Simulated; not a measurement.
**CrB2: the effect of fixed moment**

The system is CrB2.

```
Cr B
1.0
     2.97000    0.00000    0.00000
    -1.48500    2.57210    0.00000
     0.00000    0.00000    3.07000
Cr B
1 2
Cartesian
  0.0000 0.0000 0.0000
  1.4850 0.8574 1.5350
  0.0000 1.7147 1.5350
```

Alike in all runs:

```yaml
Program: an electronic-structure code
Task: single point
Functional: PBE
Potentials_or_basis: built-in PAW
Cutoff: "420 eV (not typed: the program's choice for these potentials)"
k_mesh: 9 × 9 × 7
Occupations: fermi-dirac, width 0.05 eV
```

```tsv
fixed moment	spin	starting moments	energy over the lowest run (meV/atom)	pressure (GPa)
0	collinear spin, program default start	-	23.2	-8.7
0.8	collinear spin, ferromagnetic start	[0.8, 0.0, 0.0] μB	2.7	-6.5
1.5	collinear spin, ferromagnetic start	[1.5, 0.0, 0.0] μB	0.0	-2.4
2.2	collinear spin, ferromagnetic start	[2.2, 0.0, 0.0] μB	48.5	5.4
3	collinear spin, ferromagnetic start	[3.0, 0.0, 0.0] μB	268.8	19.2
3.8	collinear spin, ferromagnetic start	[3.8, 0.0, 0.0] μB	671.4	36.4
4.5	collinear spin, ferromagnetic start	[4.5, 0.0, 0.0] μB	?	?
6	collinear spin, ferromagnetic start	[6.0, 0.0, 0.0] μB	2582.0	91.0
```

Q: What does the run with fixed moment 4.5 give?

A: Energy over the lowest run 1149.9 meV/atom; pressure 53.0 GPa.

Worked out: A parabola through the other rows of the energy over the lowest run, of slope 752 meV/atom per unit of fixed moment there, gives 1179.6 meV/atom, against the run's 1149.9. A parabola through the other rows of the pressure, of slope 24.3 GPa per unit of fixed moment there, gives 49.8 GPa, against the run's 53.0.

Caveats: the total moment is fixed, so each spin has its own Fermi level; the thresholds are loose for stress; a cell with one magnetic atom can't hold antiferromagnetic order, which such compounds often take (some runs); the pressure on the cell as given is tens of GPa (some runs).

Cost: 8 timed runs behind this (PBE single point; inputs of 3 atoms) took 0.67 to 2 s of wall time each (median 1.6 s), on 2 threads of Arm Neoverse V2. Launch command: `dft run input.yaml --threads 2 --pin off --max-ram 5632MiB --backend cpu --events-out ev --progress --plain --runs-dir out`. The hosts were shared, so the times are rough. The program was a development build.
